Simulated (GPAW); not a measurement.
The system is KNbO3.

```
Nb K O
1.0
     3.99600    0.00000    0.00000
     0.00000    3.99600    0.00000
     0.00000    0.00000    4.06300
Nb K O
1 1 3
Direct
  0.50000 0.50000 0.50000
  0.00000 0.00000 0.01800
  0.00000 0.50000 0.54000
  0.50000 0.00000 0.54000
  0.50000 0.50000 0.04400
```

Measurements of this composition are mostly on another form, of space group No. 38.

Base run:

* Program: GPAW 26.7.0
* Functional: PBE
* Potentials or basis: GPAW PAW data sets (gpaw-data 1.2.1)
* Cutoff: 800 eV
* Basis: pw
* k mesh: 7 × 7 × 7
* Occupations: fermi-dirac, width 0.05 eV
* Spin: no spin polarisation

Its results: band gap on the k mesh 1.66 eV, indirect (least direct gap 2.42 eV); largest force 0.116 eV/Å.

**Question.** The run is repeated on the same cell with these changes: functional from PBE to BEEF-vdW; k mesh from 7 × 7 × 7 to 5 × 5 × 5. What comes out?

**Answer.** Band gap on the k mesh 1.81 eV, indirect (least direct gap 2.49 eV); largest force 0.126 eV/Å.

Several settings changed at once, so the effect can't be laid on one alone.

Caveats: an odd mesh through Γ misses points on the zone boundary, where band edges often lie; the PAW data sets were made with another functional, which shifts forces and pressure a little (some runs).

Of two timed runs behind this (inputs of 5 atoms), the shorter needed 1.8 min of wall time and the longer 1.9 min, on one thread of Arm Neoverse V1. Of these: PBE single point, 1.8 min. The hosts were shared, so the times are rough.
